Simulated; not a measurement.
# NiSe (Sederholmite) (P6_3/mmc): a series of runs

The runs below take NiSe (Sederholmite) through phonons, single point, equation of state, with PBEsol, PBE.

Program: an electronic-structure code. These are calculated values, not measurements. Logs are shortened: lines on timing, memory, paths and dates and some standing lists are left out, and cuts for length are marked.

### Step 1. Starting point

It takes space group P6_3/mmc (No. 194, hexagonal). The conventional cell has a = 3.661 Å, b = 3.661 Å, c = 5.356 Å, α = 90.00°, β = 90.00°, γ = 120.00°. Se (site symmetry -6m2) is surrounded by 6 Ni at 2.50 Å. Ni (site symmetry -3m) has 6 Se at 2.50 Å and 2 Ni at 2.68 Å as nearest neighbours.

### Step 2. Phonons, PBEsol, collinear spin, ferromagnetic start

Input file input.yaml:

```yaml
crystal:
  lattice:
    - [3.6613, 0.0, 0.0]
    - [-1.83065, 3.1707788109, 0.0]
    - [0.0, 0.0, 5.3562]
  atoms:
    - { symbol: Se, position: [0.6666666667, 0.3333333333, 0.75] }
    - { symbol: Se, position: [0.3333333333, 0.6666666667, 0.25] }
    - { symbol: Ni, position: [0.0, 0.0, 0.5], spin: 1.0 }
    - { symbol: Ni, position: [0.0, 0.0, 0.0], spin: 1.0 }
hamiltonian:
  xc: pbesol
  pseudopotentials: { kind: paw }
magnetization:
  spin_polarized: true
kpoints:
  mp_grid: { grid: [7, 7, 4] }
scf:
  occupations: { method: fermi_dirac, width: 0.05 }
phonons:
  method: dfpt
```

Potentials or basis: built-in PAW.

On the command line:

```bash
dft run input.yaml --threads 2 --pin off --max-ram 5120MiB --backend cpu --events-out ev --progress --plain --runs-dir out
```

Standard output:

```text
Warning: RAYON_NUM_THREADS=2 ignored (pool sized by the plan → 2); use --threads N
Engine: dft, x86_64-unknown-linux-gnu
Pseudopotentials: kind: paw
Pseudopotential: Se, paw, valence charge 16, recommended cutoff 420 eV (normal), Se.paw
Pseudopotential: Ni, paw, valence charge 18, recommended cutoff 420 eV (normal), Ni.paw
Functional definition: PBEsol
  exchange = pbesol_x
  correlation = pbesol_c
Crystal: 4 atoms, lattice volume = 62.181 Å³
Basis set: ecut = 420 eV, 1193 PW (Γ), exchange–correlation on 50×50×72 points (8 copies of the dense FFT grid, shifted against one another)
Bands: 42, of which v1, the nominal top of the filled ones, is band 34 counted from 1 (33 counted from 0)
Symmetry: 24 space group operations
Space group: P63/mmc (ITA 194), of the structure as read, at distance tolerance 4.0e-5 Å
Magnetic group: BNS 194.263 (UNI 1493), of the structure as read, at distance tolerance 4.0e-5 Å
k-points: 24 of 196
Non-local potential: Se, projectors of the file, l = 0: 2, l = 1: 2, l = 2: 3, l = 3: 1
Non-local potential: Ni, projectors of the file, l = 0: 3, l = 1: 2, l = 2: 3, l = 3: 1
PAW form: soft (Blöchl's): semilocal exchange-correlation on the pseudo side does not see the compensation charge
PAW frozen core: Se, regenerated for the run's functional, and the local potential with it (the file was generated under x = pbe(κ = 0.804, μ = 0.2195149727645171), c = pbe(β = 0.06672455060314922))
PAW frozen core: Ni, regenerated for the run's functional, and the local potential with it (the file was generated under x = pbe(κ = 0.804, μ = 0.2195149727645171), c = pbe(β = 0.06672455060314922))
PAW one-centre angular grid: Se, 590 points (default); XC on 64 Gauss nodes
PAW one-centre angular grid: Ni, 590 points (default); XC on 64 Gauss nodes
Initial density: superposition of atomic densities (chi_scale 0.1, normalization cell)
Starting moments: Σ|m| = 2 μB on 2 of 4 sites
Initial wavefunctions: pseudopotential atomic-orbital guess
Functional: x = pbesol(κ = 0.804, μ = 0.12345679012345678), c = pbesol(β = 0.046)
SCF 1 converged in 13 iterations: F = -22459.432706 eV  dr2 = 1.63e-9
Bands: 41, of which v1, the nominal top of the filled ones, is band 34 counted from 1 (33 counted from 0)
k-points: 60 of 196 (irreducible under 2 space group operations, time reversal used)
Initial density: read from a saved state, or passed on in memory by an earlier SCF of this step, an earlier step, the calling program or the single point that the run made first
Stability of the state it starts from, as read at its close in the collinear treatment: not read negative (Ritz values of 1 − χ₀K, real part plus size of imaginary part, from 0.78 to 0.83, by its mixing steps under the symmetry group of the SCF that read it); its run was given moments
iter 1 solved again at ethr=7.40e-8 eV; its pass at ethr=3.10e-3 eV (dr2=5.03e-5 eV) is discarded
SCF iter   1: F=—  HF=-22459.432708 eV  |F-HF|=—  |Δ(HF+E_count)|=         —  Δρ=1.14e-6 (↑1.14e-6 ↓1.14e-6)  dr2=2.25e-9  dr2_m=0.00e0  M=0.000 μB ∫|m|=0.000 μB  β_m=0.30  ethr=7.40e-8  ⟨swp⟩=3.0  Hψ=15474  notcnv=0
eigensolver tolerance schedule: the retry pair's looser diagonalisation over-reported the residual by 22336.01 of it (diagonalisation noise at 1.14 of the residual, at the tolerance the schedule requests for it); recorded, not acted on — ethr = c·dr2/N_el stays at c = 1.0e-1
preconditioner: auto → Resta (q_TF=auto, 2.769 Å⁻¹)  ε∞=10.2  [insulator: Δε(μ)=0.135 eV  Ē_g=8.788 eV  σ=0.050 eV  W_gap=0.57  n_scr=22 (ndim 8)  ℏωp=26.6 eV  f_vac=0.018  D(μ)=2.26/eV (n_scr^D=22)  ε∞_Penn≈10.2]
spin=Collinear: Resta preconditioning applied to the charge; magnetization (m = ρ↑ − ρ↓) channel mixes plain (no charge-response kernel on spin).
SCF iter   2: F=—  HF=-22459.432706 eV  |F-HF|=—  |Δ(HF+E_count)|=   1.75e-6  Δρ=8.12e-7 (↑8.12e-7 ↓8.12e-7)  dr2=1.11e-9  dr2_m=0.00e0  M=0.000 μB ∫|m|=0.000 μB  β_m=0.25  ethr=3.31e-12  ⟨swp⟩=3.0  Hψ=6417  notcnv=0
SCF iter   3: F=—  HF=-22459.432706 eV  |F-HF|=—  |Δ(HF+E_count)|=  1.06e-10  Δρ=2.66e-7 (↑2.66e-7 ↓2.66e-7)  dr2=1.77e-10  dr2_m=0.00e0  M=0.000 μB ∫|m|=0.000 μB  β_m=0.62  ethr=1.64e-12  ⟨swp⟩=2.0  Hψ=2684  notcnv=0
SCF iter   4: F=—  HF=-22459.432706 eV  |F-HF|=—  |Δ(HF+E_count)|=  4.73e-11  Δρ=4.19e-7 (↑4.19e-7 ↓4.19e-7)  dr2=2.61e-10  dr2_m=0.00e0  M=0.000 μB ∫|m|=0.000 μB  β_m=0.52  ethr=1.00e-12  ⟨swp⟩=2.1  Hψ=2943  notcnv=0
SCF iter   5: F=—  HF=-22459.432706 eV  |F-HF|=—  |Δ(HF+E_count)|=  3.64e-11  Δρ=1.97e-7 (↑1.97e-7 ↓1.97e-7)  dr2=5.52e-11  dr2_m=0.00e0  M=0.000 μB ∫|m|=0.000 μB  β_m=0.76  ethr=1.00e-12  ⟨swp⟩=1.0  Hψ=2460  notcnv=0
SCF iter   6: F=-22459.432706 eV  HF=-22459.432706 eV  |F-HF|=0.00e0  |Δ(HF+E_count)|=  7.28e-12  Δρ=6.68e-8 (↑6.68e-8 ↓6.68e-8)  dr2=5.86e-12  dr2_m=0.00e0  M=0.000 μB ∫|m|=0.000 μB  ethr=1.00e-12  ⟨swp⟩=4.0  Hψ=10750  notcnv=0
SCF 2 converged in 6 iterations: F = -22459.432706 eV  dr2 = 5.86e-12
DFPT response loops at Γ: preconditioner auto → Kerker (q_TF=auto, 2.769 Å⁻¹) (partly filled bands, converged f_vac=0.018); β = 1.00, the filter's whole step (`scf.mixing.beta` (0.30) is not read by the response loops under this deck's `scf.mixing.preconditioner`; to damp them name `kerker` or `kerker_dos`, under which they read `scf.mixing.beta`, and type it under 1.00, their step now; both keys bind the ground state too); Broyden in place of MSR1
SCF converged after 6 iterations
Magnetization: 0.0000 μB (34.0000 up, 34.0000 down)
Absolute magnetization: 0.0000 μB (∫|ρ↑−ρ↓|)
Spin contamination: 0.0000 ħ² per cell (⟨S²⟩ above its minimum at these occupations)
Per-site moments (μB) at R_I (Å): [(0.0, 1.0321923353905347), (0.0, 1.0321923353905347), (0.0, 1.0321923353905347), (0.0, 1.0321923353905347)]
Free energy (F): -22459.432706 eV
Harris-Foulkes:  -22459.432706 eV  (|F-HF|=0.00e0)
Internal energy: -22459.412346 eV  (E = F + TS)
E sigma→0 (E₀):  -22459.422526 eV
Entropy (-TS):   -0.020360 eV (-5.090 meV/atom)
Fermi energy:    13.844580 eV
--- Per-component energies (eV) ---
  E_band       = -1332.617376
  E_kinetic    = 803.792233
  E_local      = -12142.866966  (includes V_loc(G=0)·N_el)
  E_nonlocal   = 105.644910
  E_hartree    = 5475.466952
  E_xc         = -373.902370
  E_vxc        = -412.718069  (∫ρ·V_xc dr)
  E_paw        = -6939.867397  (= ΣΔE_a)
  E_vpaw       = -637.402954  (= ΣTr[D̂ρ^β])
  E_aug_tail   = -0.000188  (compensation charges beyond the density's cutoff)
  E_ewald      = -9390.091001
  E_core_change = 2.411479  (= ΣΔE_core)
  E_smearing   = -0.020360  (= −TS)
  E_closure    = -0.000000  (closes the sum)
  Σ components = -22459.432706   (vs F -22459.432706, Δ=0.00e0)
--- Band table (eV; the first three rows and the last of 120) ---
  k-point 0 ↑: bands = ["-88.9278", "-88.9236", "-49.5094", "-49.5015", "-49.5015", "-49.4966", "-49.4966", "-49.4558", "-34.6813", "-34.6813", "-34.6810", "-34.6810", "-34.6784", "-34.6784", "-34.6758", "-34.6758", "-34.6735", "-34.6733", "-1.7102", "0.5577", "6.6606", "9.4488", "9.4488", "11.0090", "11.6414", "11.6414", "11.8639", "11.8639", "12.6242", "12.6242", "12.6243", "12.6243", "13.6672", "13.8926", "15.4271", "15.4271", "16.8213", "17.1230", "20.2654", "20.2654", "23.5998"]
  k-point 1 ↑: bands = ["-88.9272", "-88.9242", "-49.5016", "-49.5008", "-49.5008", "-49.4973", "-49.4973", "-49.4637", "-34.6813", "-34.6813", "-34.6811", "-34.6811", "-34.6780", "-34.6780", "-34.6762", "-34.6762", "-34.6735", "-34.6733", "-1.4715", "0.0730", "7.5398", "9.6478", "9.6478", "10.9816", "11.0989", "11.0989", "11.7527", "11.7527", "12.3469", "12.3469", "12.6631", "13.2099", "13.6042", "13.6042", "15.2357", "15.2357", "17.4117", "18.1825", "20.2759", "20.2759", "21.9393"]
  k-point 2 ↑: bands = ["-88.9257", "-88.9257", "-49.4990", "-49.4990", "-49.4990", "-49.4990", "-49.4827", "-49.4827", "-34.6812", "-34.6812", "-34.6812", "-34.6812", "-34.6771", "-34.6771", "-34.6771", "-34.6771", "-34.6734", "-34.6734", "-0.8053", "-0.8053", "9.4936", "9.4936", "10.2231", "10.2231", "10.2231", "10.2231", "12.0361", "12.0361", "12.0361", "12.0361", "12.4448", "12.4448", "14.6138", "14.6138", "14.6138", "14.6138", "18.4758", "18.4758", "20.6975", "20.6975", "20.6975"]
  k-point 59 ↓: bands = ["-88.9271", "-88.9241", "-49.5019", "-49.5014", "-49.5012", "-49.4984", "-49.4977", "-49.4636", "-34.6812", "-34.6809", "-34.6805", "-34.6803", "-34.6783", "-34.6778", "-34.6770", "-34.6762", "-34.6729", "-34.6728", "-0.2989", "0.4530", "7.3339", "7.8768", "9.1942", "9.7256", "9.8963", "10.3587", "11.5843", "12.0679", "12.2590", "12.3845", "12.4439", "12.8282", "12.8754", "13.5699", "13.9229", "15.1075", "18.0267", "19.1363", "19.8025", "21.0536", "22.1340"]
--- Phonons (Γ-DFPT): 4 representative perturbations + reference, on 60 of 196 k-points (Σ response iterations 13) ---
  k mesh reduced under 2 symmetry operations, with k and −k counted as one. Each operation leaves every solved perturbation unchanged. A smaller set is not used because it would not reduce the number of displacements times k-points to solve
  ASR residual: 4.025e-4 → 0.000e0 eV/Å²; symmetrization residual: 1.998e-5 eV/Å²
  ASR residual per site (eV/Å²): 9.05e-5 9.05e-5 4.02e-4 4.02e-4
  Γ frequencies (cm⁻¹): 0.00 0.00 0.00 96.80 96.80 132.74 136.88 136.88 159.45 159.45 164.64 179.30
  non-analytic LO–TO correction: not included (Born effective charges unavailable; polar crystals: no LO–TO splitting at Γ)
```

Run time: 2.8 min. Hardware: 2 threads of Intel Xeon at 2.50GHz (Skylake/Cascade Lake), shared host; peak memory 1.1 GiB.

What came out:

```yaml
Free_energy: -22459.4327 eV
Band_gap_on_the_k_mesh: none (metal or under the smearing width)
Net_moment: 0.00 μB per cell
Absolute_moment: 0.00 μB per cell
Highest_phonon_frequency_at_Γ: 179 cm⁻¹
```

Levels at points of the mesh, in eV from the Fermi level:
Spin up:
| k point | band 31 | band 32 | band 33 | band 34 | band 35 | band 36 | band 37 | band 38 |
| --- | --- | --- | --- | --- | --- | --- | --- | --- |
| (0.00, 0.00, 0.00) | -1.22 | -1.22 | -0.18 | 0.05 | 1.58 | 1.58 | 2.98 | 3.28 |
| (0.00, 0.00, -0.50) | -1.40 | -1.40 | 0.77 | 0.77 | 0.77 | 0.77 | 4.63 | 4.63 |
Spin down:
| k point | band 32 | band 33 | band 34 | band 35 | band 36 | band 37 |
| --- | --- | --- | --- | --- | --- | --- |
| (0.00, 0.00, 0.00) | -1.22 | -0.18 | 0.05 | 1.58 | 1.58 | 2.98 |
| (0.00, 0.00, -0.50) | -1.40 | 0.77 | 0.77 | 0.77 | 0.77 | 4.63 |

Phonon frequencies in cm⁻¹ (negative: imaginary):
| q point | frequencies |
| --- | --- |
| (0.000, 0.000, 0.000) | 0 0 0 97 97 133 137 137 159 159 165 179 |

Caveat: the PAW data sets come from PBE, with cores solved anew for the run's functional, which leaves a small shift of forces and pressure. With open d or f shells a metallic result of PBEsol can be an artefact of self-interaction; +U or a hybrid may open a gap.

(Continued in part 2 of 2.)
